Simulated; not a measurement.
## Li interstitial in ZnS

Computed with DFT PBE, scalar-relativistic, plane waves, PAW. Run with 420 eV cutoff, 2×2×2 k-mesh, Gaussian smearing of 0.01 eV, collinear spin in charge 0 alone.

Host crystal, relaxed:

```yaml
crystal:
  lattice:
    - [1.92310, 1.11030, 9.44929]
    - [-1.92310, 1.11030, 9.44929]
    - [0.00000, -2.22061, 9.44929]
  atoms:
    - { symbol: Zn, position: [0.99997, 0.99997, 0.99997] }
    - { symbol: Zn, position: [0.22225, 0.22225, 0.22225] }
    - { symbol: Zn, position: [0.44453, 0.44453, 0.44453] }
    - { symbol: S, position: [0.08330, 0.08330, 0.08330] }
    - { symbol: S, position: [0.52785, 0.52785, 0.52785] }
    - { symbol: S, position: [0.30543, 0.30543, 0.30543] }
```

Supercell of 30 atoms, rows in host cell vectors: -1 -1 2; 0 0 1; -3 2 1. Atoms relax at the host's cell from a start displaced at random by 0.06 Å near the defect, so other minima may exist. The cell is small, so energies carry finite-size errors of tenths of an eV. The host's Kohn–Sham gap is 2.06 eV.

Starting moments were lost in some runs.

Defect: Li interstitial at (0.700, 0.700, 0.725) of the host cell, charge 0.

(1) Give the relaxed supercell.

## Answers

(1)
```
Zn S Li
1.0
     0.00000   -6.66182    0.00000
     0.00000   -2.22061    9.44929
    -9.61551   -3.33091    0.00000
Zn S Li
15 15 1
Cartesian
  -7.5433 -8.9363 9.3722
  -3.8194 -8.9176 9.4606
  -5.7996 -5.5875 9.4608
  -2.0763 -5.6063 9.3744
  -0.0029 -2.0780 9.3863
  -7.7005 -6.6721 6.3089
  -3.8667 -6.6736 6.2689
  -5.7535 -10.0042 6.2697
  -1.9199 -3.3409 6.3096
  -0.0020 -6.6527 6.2880
  -7.6545 -4.4382 3.1877
  -3.8634 -4.4580 3.1471
  -5.7570 -7.7891 3.1463
  -1.9658 -7.7682 3.1878
  -0.0022 -4.4725 3.1638
  -7.7034 -6.6642 2.3420
  -3.8534 -6.6656 2.3684
  -5.7668 -3.3351 2.3683
  -1.9168 -3.3330 2.3416
  -0.0026 -6.7002 2.3578
  -7.6951 -4.4500 5.5382
  -3.8298 -4.4509 5.5064
  -5.7903 -7.7819 5.5062
  -1.9248 -7.7809 5.5384
  -0.0025 -4.4427 5.5091
  -7.7292 -6.6722 8.6849
  -3.9225 -6.7263 8.6298
  -5.6964 -10.0575 8.6300
  -1.8912 -3.3419 8.6852
  -0.0025 -6.5609 8.6687
  -0.0013 -2.2360 1.1803
```
Around the defect: 3 S at 2.49 Å, 3 Zn at 2.68 Å, 1 S at 2.88 Å, 2 S at 2.93 Å. The run ended with a moment of 0.00 μB, which may not be the ground spin state.

This form isn't the usual stable structure of the compound.

Wall-clock times, where recorded: PBE single point (30 atoms), 16 s; PBE relaxation (2 runs, 31 atoms), 95 s to 3.1 min each. They ran on 4 threads of Arm Neoverse V2. Launch command: `dft run input.yaml --threads 4 --pin off --max-ram 10240MiB --backend cpu --events-out ev --progress --plain --runs-dir out`. This isn't a like-for-like benchmark. The machines were shared with other jobs. The program was a development build.
